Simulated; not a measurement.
# YSi2: response to a stretch of c alone

How does YSi2 answer a stretch of c alone between -3 and +3 %? At each strain the rest of the cell is held and the atoms relax, within the symmetry that is left.

Method: DFT PBEsol, scalar-relativistic, plane waves, PAW.

3 further runs of the same task are left out: 3 set aside as unsound or not needed.

**1. The system as given**

Symmetry: P6/mmm, No. 191, hexagonal system. Conventional cell: a = 4.062 Å, b = 4.062 Å, c = 3.902 Å, α = 90.00°, β = 90.00°, γ = 120.00°. Around Y (site symmetry 6/mmm) lie 12 Si at 3.05 Å. Si (site symmetry -6m2) is surrounded by 3 Si at 2.35 Å and 6 Y at 3.05 Å.

Coordinates:

```cif
data_structure
_symmetry_space_group_name_H-M 'P6/mmm'
_symmetry_Int_Tables_number 191
_cell_length_a 4.0625
_cell_length_b 4.0625
_cell_length_c 3.9024
_cell_angle_alpha 90.000
_cell_angle_beta 90.000
_cell_angle_gamma 120.000
_cell_volume 55.78
loop_
_atom_site_label
_atom_site_type_symbol
_atom_site_symmetry_multiplicity
_atom_site_Wyckoff_symbol
_atom_site_fract_x
_atom_site_fract_y
_atom_site_fract_z
_atom_site_occupancy
Y1 Y 1 a 0.00000 0.00000 0.00000 1
Si1 Si 2 d 0.33333 0.66667 0.50000 1
```

It is the result of an earlier relaxation at this level (volume 18.59 Å³/atom; gap on the mesh: none (metal)).

**2. The unstrained reference**

input.yaml

```yaml
crystal:
  lattice:
    - [4.0624954773, 0.0, 0.0]
    - [-2.0312477386, 3.5182242861, 0.0]
    - [0.0, 0.0, 3.9023800254]
  atoms:
    - { symbol: "Y", position: [0.0, 0.0, 0.0] }
    - { symbol: Si, position: [0.3333333333, 0.6666666667, 0.5] }
    - { symbol: Si, position: [0.6666666667, 0.3333333333, 0.5] }
basis:
  ecutwfc: 420
kpoints:
  mp_grid: { grid: [12, 12, 14] }
hamiltonian:
  xc: pbesol
scf:
  occupations: { method: gaussian, width: 0.1 }
output:
  forces: true
  stress: true
  eigenvalues: true
```

Run with:

```
$ dft run input.yaml --threads 1 --pin off --max-ram 2560MiB --backend cpu --events-out ev --progress --plain --runs-dir out
```

Further runs follow: the cell strained by -1.0 %; the cell strained by +1.0 %; At -2.0 %; At +2.0 %; At -3.0 %; the cell strained by +3.0 %.

**Question.** What will these runs give? Wanted: (1/V) d²E/dε² at zero strain, cubic fit.

The runs gave:

| quantity | value |
| --- | --- |
| largest energy cost | 7.3 meV/atom at -3.0 % |
| (1/V) d²E/dε² at zero strain, cubic fit | 134 GPa |

What this shows: The curvature of the energy, 134 GPa, is the elastic constant along c at held a and b.

Wall times with 3 atoms in the input: PBEsol single point (7 runs), 5.1 to 6.7 s each on one thread of Arm Neoverse V2; PBEsol cell relaxation, 43 s on one thread of Arm Neoverse N1. Each time covers all that its run computed. The hosts were shared, and the program was a development build.
